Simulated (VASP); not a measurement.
A run of VASP 6.6.1 is set up as follows.

The input INCAR:

```
  PREC = Accurate
  ENCUT = 520
  EDIFF = 1E-6
  ISMEAR = 0
  SIGMA = 0.1
  LREAL = F
  LASPH = T
  NELM = 120
  ALGO = Normal
  ISIF = 3
  LWAVE = F
  LCHARG = F
  GGA = PE
  IBRION = 2
  NSW = 90
  EDIFFG = -0.01
```

File KPOINTS:

```
Automatic mesh
0
Gamma
  7 7 7
```

POSCAR

```
InTe
1.0
    3.6100000000      0.0000000000      0.0000000000
    0.0000000000      3.6100000000      0.0000000000
    0.0000000000      0.0000000000      3.6100000000
In Te
1 1
Direct
    0.0000000000      0.0000000000      0.0000000000
    0.5000000000      0.5000000000      0.5000000000
```

Potentials or basis: VASP PAW PBE potentials, release 64 (In_d, Te).

Launch:

```sh
$ cat potpaw_PBE.64/In_d/POTCAR potpaw_PBE.64/Te/POTCAR > POTCAR
$ mpirun -np 1 vasp_std > vasp.out
```

Problem. Predict the relaxed cell.

Solution. a = 3.887 Å, b = 3.887 Å, c = 3.887 Å, α = 90.00°, β = 90.00°, γ = 90.00°.

Problem. Estimate the band gap on the k mesh.

Solution. None (metal or under the smearing width).

Problem. Predict the relaxed volume.

Solution. 29.37 Å³/atom.

Step by step:
```tsv
step	energy change (eV)	largest force (eV/Å)	pressure (GPa)	volume (Å³)
1	0.0000	0.0000	13.62	47.05
2	-0.3550	0.0000	-1.83	62.02
3	-0.3746	0.0000	0.45	58.00
4	-0.3755	0.0000	-0.03	58.74
```

Caveat: the volume moved by over 15 % at a fixed basis, so the end points are rough; the volume moved by +25 % from the deposited cell, more than functionals usually miss. Zero-point motion and thermal expansion aren't in these numbers.

The PBE cell relaxation behind this (2 atoms in its input) took 22 s (wall time) on one MPI rank of Intel Xeon Platinum 8488C (Sapphire Rapids). The host was shared with other jobs.
